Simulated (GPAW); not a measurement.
# TaRu (P1) in GPAW: single point with PBE

Aim: the single point of TaRu with PBE.

Program: GPAW 26.7.0. These are calculated values, not measurements. Logs are shortened: lines on timing, memory, paths and dates and some standing lists are left out, and cuts for length are marked. The log counts tension as positive stress, the text compression.

## 1. The cell of the first run

The typed cell holds 2 atoms: a = 2.867 Å, b = 2.867 Å, c = 4.162 Å, α = 90.00°, β = 90.00°, γ = 109.53°.

The cell comes from a database or a generator and needn't be the stable form of this composition.

## 2. Single point, PBE (atoms moved at random, drawn with an rms of 0.05 Å)

Contents of run.py:

```python
from ase.dft.bandgap import bandgap
from ase.io import read, write
from ase.units import GPa
from gpaw import GPAW, PW

atoms = read('TaRu.xyz')

calc = GPAW(mode=PW(600),
            xc='PBE',
            kpts={'size': (10, 10, 7), 'gamma': True},
            occupations={'name': 'fermi-dirac', 'width': 0.05},
            nbands=28,
            convergence={'density': 1e-05, 'energy': 1e-05},
            maxiter=150,
            txt='gpaw.txt')
atoms.calc = calc
energy = atoms.get_potential_energy()
forces = atoms.get_forces()
stress = atoms.get_stress()
calc.write('gs.gpw')
write('result.traj', atoms)
print(f'Energy: {energy:.6f} eV')
print('Forces (eV/A):')
print(forces.round(4))
print('Stress (GPa):', (stress / GPa).round(3))
print('Fermi level:', round(calc.get_fermi_level(), 4), 'eV')
print(f'Gap: {bandgap(calc)[0]:.4f} eV, direct: {bandgap(calc, direct=True)[0]:.4f} eV')
```

Contents of TaRu.xyz:

```xyz
2
Lattice="1.6541220000 -2.3416130000 0.0000000000 1.6541220000 2.3416130000 0.0000000000 0.0000000000 0.0000000000 4.1624230000" Properties=species:S:1:pos:R:3 pbc="T T T"
Ta     1.6833718393      0.0026062153      2.0643703365
Ru    -0.0193416485     -0.0762171615     -0.0575996095
```

Potentials or basis: GPAW PAW data sets (gpaw-data 1.2.1), pw.

On the command line:

```
> OMP_NUM_THREADS=1 python run.py
```

gpaw.txt:

```text
__  _  _
 | _ |_)|_||  |
 |__||  | ||/\| - 26.7.0

Input parameters:
  mode=PW(ecut=600.0),
  convergence={'density': 1e-05, 'energy': 1e-05},
  kpts=MonkhorstPack(size=(10, 10, 7), gamma=True),
  maxiter=150,
  nbands=28,
  occupations=Occupations(name='fermi-dirac', width=0.05),
  xc=XC(name='PBE')

Diagonalizing LCAO Hamiltonian
Converting LCAO to pw mode

            Ta

       Ru

Atoms  # Å, Bohr magnetons
|   | symbol |         x |         y |         z |    initial magnetic moments |
|---|--------|-----------|-----------|-----------|-----------------------------|
| 0 |     Ta |  1.683372 |  0.002606 |  2.064370 | ( 0.0000,  0.0000,  0.0000) |
| 1 |     Ru | -0.019342 | -0.076217 | -0.057600 | ( 0.0000,  0.0000,  0.0000) |

Unit cell  # Å
| periodic |        x |         y |        z |  lengths |     angles |
|----------|----------|-----------|----------|----------|------------|
|      yes | 1.654122 | -2.341613 | 0.000000 | 2.866927 |  90.000000 |
|      yes | 1.654122 |  2.341613 | 0.000000 | 2.866927 |  90.000000 |
|      yes | 0.000000 |  0.000000 | 4.162423 | 4.162423 | 109.525018 |

Number of symmetries: 1
Symmetry operations  # r_c * U_cc + t_c -> r_c
|   | kind |            matrix            |
|---|------|------------------------------|
| 0 |  E   |  1, 0, 0,  0, 1, 0,  0, 0, 1 |

BZ-sampling:
  Number of BZ points: 700
  Number of IBZ points: 352

  Monkhorst-Pack size: [10, 10, 7]
  Monkhorst-Pack shift: [0.05, 0.05, 0.0]

K-points  # in reciprocal-cell coordinates
|     |                                coordinates |     weight |
|-----|--------------------------------------------|------------|
|   0 | (  0.00000000,   0.00000000,   0.00000000) | 0.00142857 |
|   1 | (  0.00000000,   0.00000000,   0.14285714) | 0.00285714 |
|   2 | (  0.00000000,   0.00000000,   0.28571429) | 0.00285714 |
|   3 | (  0.00000000,   0.00000000,   0.42857143) | 0.00285714 |
|   4 | (  0.00000000,   0.10000000,  -0.42857143) | 0.00285714 |
|   5 | (  0.00000000,   0.10000000,  -0.28571429) | 0.00285714 |
|   6 | (  0.00000000,   0.10000000,  -0.14285714) | 0.00285714 |
|   7 | (  0.00000000,   0.10000000,   0.00000000) | 0.00285714 |
|   8 | (  0.00000000,   0.10000000,   0.14285714) | 0.00285714 |
|   9 | (  0.00000000,   0.10000000,   0.28571429) | 0.00285714 |
| ... |                                            |            |
| 351 | (  0.50000000,   0.50000000,   0.42857143) | 0.00285714 |

Plane wave coefficients: 1112
Cutoff: 600.0 eV

Spin-components: 1 (collinear spins)
Bands:           28
Projectors:      12
Spin-degeneracy: 2
Datatype:        complex128

Parallelization:
  kpt:    1
  domain: 1
  band:   1

Density:
  Valence electrons: 29.0
  Components: 1
  Grid points: [18 18 24]
  Charge: 0.0  # |e|

Potential:
  Grid points: [18 18 24]

species:
  Ta:
    name:    Tantalum
    Z:       73.0
    valence: 13
    core:    60
    charge:  0.0  # [|e|]
    compensation charges:
      type: gauss
      rc: 0.42  # [Å]
      lmax: 2
    cutoffs:
      filter: 2.36  # [Å]
      core: 3.45  # [Å]
    projectors
    | kind |    occ | energy [eV] | rcut [Å] |
    |------|--------|-------------|----------|
    |   5s |  2.000 |     -72.790 |    1.365 |
    |   6s |  2.000 |      -5.429 |    1.365 |
    |   5p |  6.000 |     -39.427 |    1.349 |
    |   6p |  0.000 |      -1.396 |    1.349 |
    |   5d |  3.000 |      -3.603 |    1.307 |
    |    d |        |      23.609 |    1.307 |

    Using partial waves for Ta as LCAO basis

  Ru:
    name:    Ruthenium
    Z:       44.0
    valence: 16
    core:    28
    charge:  0.0  # [|e|]
    compensation charges:
      type: gauss
      rc: 0.39  # [Å]
      lmax: 2
    cutoffs:
      filter: 2.16  # [Å]
      core: 1.30  # [Å]
    projectors
    | kind |    occ | energy [eV] | rcut [Å] |
    |------|--------|-------------|----------|
    |   4s |  2.000 |     -76.316 |    1.281 |
    |   5s |  1.000 |      -4.236 |    1.281 |
    |   4p |  6.000 |     -46.423 |    1.286 |
    |   5p |  0.000 |      -0.913 |    1.286 |
    |   4d |  7.000 |      -5.203 |    1.254 |
    |    d |        |      22.008 |    1.254 |

    Using partial waves for Ru as LCAO basis

Reference energy: -547417.566384  # eV

eigensolver:
  PPCG
  Converge bands: occupied
  niter=2

density mixing:
  MSR1-Mixer
  Pratt-step length: 0.05
  Maximum mixing coefficient: 0.75
  Old densities: 10
  SVD Regularization: 0.005
  Good broyden scale: 1.0
  Trust region scale: 1.0
  Backstep threshold: 4.0
  History deletion threshold: 6.0
  Fourier metric: weight=20.0, sigma=0.015

occupation numbers:
  Fermi-Dirac:
    width: 0.0500  # eV

poisson solver:
  ecut: 4800.0  # eV

xc functional:
  name: PBE with 2 nearest neighbor stencil

convergence criteria:
- Maximum integral of absolute [dens]ity change: 1e-05 electrons / valence electron
- Maximum [total energy] change in last 3 cyles: 1e-05 eV / valence electron
- Maximum integral of absolute [eigenst]ate change: 4e-08 eV^2 / valence electron
maximum number of iterations: 150

SCF iterations
|iter     | |      energy | eigst |  dens |
|---------|-|-------------|-------|-------|
|iter:   1| |  -20.968946 | +0.10 |       |
|iter:   2| |  -20.322294 | -2.60 | -1.05 |
|iter:   3| |  -19.718958 | -2.29 | -1.16 |
|iter:   4| |  -19.550858 | -2.37 | -1.44 |
|iter:   5| |  -19.545151 | -3.46 | -1.88 |
|iter:   6| |  -19.547828 | -3.95 | -2.24 |
|iter:   7| |  -19.547542 | -5.08 | -2.69 |
|iter:   8| |  -19.547549c| -6.52 | -3.67 |
|iter:   9| |  -19.547549c| -7.77c| -4.29 |
|iter:  10| |  -19.547549c| -8.20c| -4.67 |
|iter:  11| |  -19.547549c| -8.49c| -5.12c|

Converged in 11 steps
Energy contributions relative to reference atoms: (reference = -547417.566384)

Energy contributions:
  Kinetic:           4.295911
  Coulomb:          -8.895033
  Zero:             -0.390837
  External:          0.000000
  Xc:              -14.547567
  Entropy:          -0.020045
  Spinorbit:         0.000000
  ----------------------------
  Free energy:     -19.557572
  Extrapolated:    -19.547549

dipole moment: (-0.108895, 15.534549, 13.576040)  # |e|*Ang

Fermi level: 12.483
Eigenvalues  # (at kpt = [0.000, 0.000, 0.000])
| band index |      eig [eV] | occ [0-2] |
|------------|---------------|-----------|
|          0 |       -60.157 |     2.000 |
|        ... |               |           |
|          7 |       -21.482 |     2.000 |
|          8 |         4.350 |     2.000 |
|          9 |         7.097 |     2.000 |
|         10 |         8.893 |     2.000 |
|         11 |         9.875 |     2.000 |
|         12 |        10.917 |     2.000 |
|         13 |        12.140 |     1.998 |
|         14 |        12.177 |     1.996 |
|         15 |        13.441 |     0.000 |
|         16 |        14.990 |     0.000 |
|         17 |        15.981 |     0.000 |
|         18 |        16.172 |     0.000 |
|         19 |        18.413 |     0.000 |
|         20 |        23.804 |     0.000 |
|         21 |        25.045 |     0.000 |
|         22 |        27.752 |     0.000 |
|        ... |               |           |
|         27 |        36.413 |     0.000 |

No gap
No difference between direct/indirect transitions

Forces  # eV/Ang
|        x |        y |        z |
|----------|----------|----------|
| -0.21929 | -0.28140 | -0.41444 |  # Ta   0
|  0.21933 |  0.28141 |  0.41443 |  # Ru   1

Stress tensor  # eV/Ang^3
|         x |         y |         z |
|-----------|-----------|-----------|
| -0.005353 |  0.000612 | -0.001542 |
|  0.000612 |  0.013572 | -0.001354 |
| -0.001542 | -0.001354 | -0.006098 |

# Writing to gs.gpw (mode='')
```

It took 4.1 min on 1 thread of Arm Neoverse V1, shared host; peak memory 0.39 GiB.

Results:

```yaml
Free_energy: -19.5576 eV
Pressure: -0.1 GPa
Largest_force: 0.547 eV/Å
Band_gap_on_the_k_mesh: none (metal or under the smearing width)
```

Forces in eV/Å, atoms in the order of the input:
```
Ta  -0.219 -0.281 -0.414
Ru   0.219  0.281  0.414
```

Levels at points of the mesh, in eV from the Fermi level:
```
           k point  band 12  band 13  band 14  band 15  band 16  band 17  band 18  band 19
(0.00, 0.00, 0.00)    -2.61    -1.57    -0.34    -0.31     0.96     2.51     3.50     3.69
(0.00, 0.50, 0.00)    -2.61    -1.77    -1.44    -0.76     0.01     2.90     3.41     3.96
(0.50, 0.00, 0.00)    -2.63    -1.86    -1.43    -0.74     0.02     2.93     3.44     3.94
(0.50, 0.50, 0.00)    -4.03     0.52     1.09     1.87     3.00     4.02     5.19     6.50
```
